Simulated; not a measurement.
TiAs:

```
As Ti
1.0
     3.68019    0.00000    0.00000
    -1.84009    3.18714    0.00000
     0.00000    0.00000    6.02367
As Ti
2 2
Direct
  0.33333 0.66667 0.25000
  0.66667 0.33333 0.75000
  0.00000 0.00000 0.00000
  0.00000 0.00000 0.50000
```

The cell is a database's computed one.

Base run:

```yaml
Program: an electronic-structure code
Functional: PBEsol
Potentials_or_basis: built-in PAW
Cutoff: 420 eV
Density_cutoff: 1680 eV
k_mesh: 8 × 8 × 5
Occupations: fermi-dirac, width 0.05 eV
Spin: no spin polarisation
Hubbard_terms: Ti d U = 3 eV
```

Its results: band gap on the k mesh none (metal or under the smearing width); pressure -0.3 GPa.

Task: After a change of settings the same cell gave: band gap on the k mesh none (metal or under the smearing width); pressure -3.5 GPa. Which change was it?
A. hubbard terms from Ti d U = 3 eV to none; hubbard projectors from ortho-atomic (the default) to none
B. hubbard terms from Ti d U = 3 eV to Ti d U = 2 eV
C. functional from PBEsol to r2SCAN; cutoff from 420 eV to 500 eV; density cutoff from 1680 eV to 2000 eV; hubbard terms from Ti d U = 3 eV to Ti d U = 4 eV
D. functional from PBEsol to BLYP; hubbard terms from Ti d U = 3 eV to none; hubbard projectors from ortho-atomic (the default) to none

Result: A.

Caveats: the PAW data sets come from PBE, with cores solved anew for the run's functional, which leaves a small shift of forces and pressure; U without spin polarisation on a metal has little footing (some runs); the U is typed as a test and isn't derived for this compound (some runs).

Not every run made on this cell is shown here.

Cost: 12 timed runs behind this (inputs of 4 atoms) took 7.5 to 17 s of wall time each (median 12 s), on 1 to 2 threads of various Arm Neoverse and Intel Xeon processors. Among them: BLYP band structure, 7.5 s on one thread; PBEsol+U band structure (4 runs), 8.9 to 9.3 s each on 2 threads; PBEsol band structure, 9.9 s on 2 threads; r2SCAN band structure, 14 s on 2 threads. The times give a sense of scale, and aren't a controlled comparison. The hosts were shared, so the times are rough. The program was a development build.
